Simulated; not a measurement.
Crystal: LaSe.

```
La Se
1.0
     0.00000    3.03000    3.03000
     3.03000    0.00000    3.03000
     3.03000    3.03000    0.00000
La Se
1 1
Direct
  0.00000 0.00000 0.00000
  0.50000 0.50000 0.50000
```

Base run:

| Item | Value |
| --- | --- |
| Program | unnamed code |
| Functional | LDA |
| Potentials or basis | built-in PAW |
| Cutoff | 420 eV (not typed: the program's choice for these potentials) |
| k mesh | 6 × 6 × 6 |
| Occupations | fermi-dirac, width 0.05 eV |
| Spin | spin-orbit coupling, no magnetisation |

Its results: band gap on the k mesh none (metal or under the smearing width); pressure -3.2 GPa.

Q: The run is repeated on the same cell with these changes: functional from LDA to PBE. What comes out?

A: Band gap on the k mesh none (metal or under the smearing width); pressure 1.6 GPa.

PBE binds less tightly than LDA, so the same cell stands under more pressure.

Caveats: the PAW data sets come from PBE, with cores solved anew for the run's functional, which leaves a small shift of forces and pressure (some runs).

Wall-clock times with 2 atoms in the input: PBE band structure with spin-orbit coupling, 8.7 s; LDA band structure with spin-orbit coupling, 8.9 s. They ran on 2 threads of Intel Xeon 6975P-C (Granite Rapids). This isn't a like-for-like benchmark. The hosts were shared, so the times are rough. The program was a development build.
